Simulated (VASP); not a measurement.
**NiO2: single point with PBE+U**

Crystal: NiO2.

```
Ni O
1.0
     1.39939    2.42382    0.00000
    -4.19817    2.42382    0.00000
     0.00000    0.00000    4.61827
Ni O
2 4
Direct
  0.00000 0.00000 0.50000
  0.50000 0.50000 0.50000
  0.50000 0.16667 0.29396
  0.00000 0.66667 0.29396
  0.50000 0.83333 0.70604
  0.00000 0.33333 0.70604
```

The cell comes from a database or a generator and needn't be the stable form of this composition.

* Program: VASP 6.6.1
* Task: single point
* Functional: PBE
* Potentials or basis: VASP PAW PBE potentials, release 64 (Ni, O)
* Cutoff: 520 eV
* k mesh: 7 × 4 × 5
* Occupations: fermi-dirac, width 0.05 eV
* Spin: collinear spin, ferrimagnetic start
* Starting moments: [1.0, -0.5, 0.0, 0.0, 0.0, 0.0] μB
* Hubbard terms: Ni d U = 6 eV
* Supercell matrix: [1, 1, 0, -1, 1, 0, 0, 0, 1]
* Further INCAR settings: ALGO = Fast; EDIFF = 1e-07

```json
{
  "Pressure": "-4.5 GPa",
  "Largest force": "0.387 eV/Å",
  "Band gap on the k mesh": "1.28 eV",
  "Net moment": "0.00 μB per cell",
  "Valence electrons inside the program's atomic spheres": "Ni 9.63; O 4.91"
}
```

Forces in eV/Å, atoms in the order of the input:
```
Ni   0.000  0.000  0.000
Ni   0.000  0.000  0.000
O    0.000  0.000  0.387
O    0.000  0.000  0.387
O    0.000  0.000 -0.387
O    0.000  0.000 -0.387
```

Stress tensor (GPa, compression positive):
```
-5.72 -0.01  0.00
-0.01 -5.73  0.00
 0.00  0.00 -2.17
```

Levels at points of the mesh, in eV from the valence-band top:
Spin up:
| k point | band 20 | band 21 | band 22 | band 23 | band 24 | band 25 |
| --- | --- | --- | --- | --- | --- | --- |
| (0.00, 0.00, 0.00) | -0.52 | -0.52 | -0.20 | 1.87 | 2.49 | 2.52 |
| (0.00, 0.50, 0.00) | -0.94 | -0.19 | -0.19 | 1.58 | 1.58 | 2.42 |
Spin down:
```csv
k point,band 20,band 21,band 22,band 23,band 24,band 25
"(0.00, 0.00, 0.00)",-0.52,-0.52,-0.20,1.87,2.50,2.52
"(0.00, 0.50, 0.00)",-0.94,-0.19,-0.19,1.58,1.58,2.42
```

Eigenvalues of the final occupation matrices:
```tsv
site	spin	trace	eigenvalues
site 1 d	1	4.20	0.61 0.61 0.99 1.00 1.00
site 1 d	2	4.20	0.61 0.61 0.99 1.00 1.00
site 2 d	1	4.20	0.61 0.61 0.99 1.00 1.00
site 2 d	2	4.20	0.61 0.61 0.99 1.00 1.00
```

Wall time 4.3 min on 1 thread of Intel(R) Xeon(R) Platinum 8488C (Sapphire Rapids), with other jobs on the host, peak memory 0.26 GiB.

Caveat: an odd mesh through Γ misses points on the zone boundary, where band edges often lie.
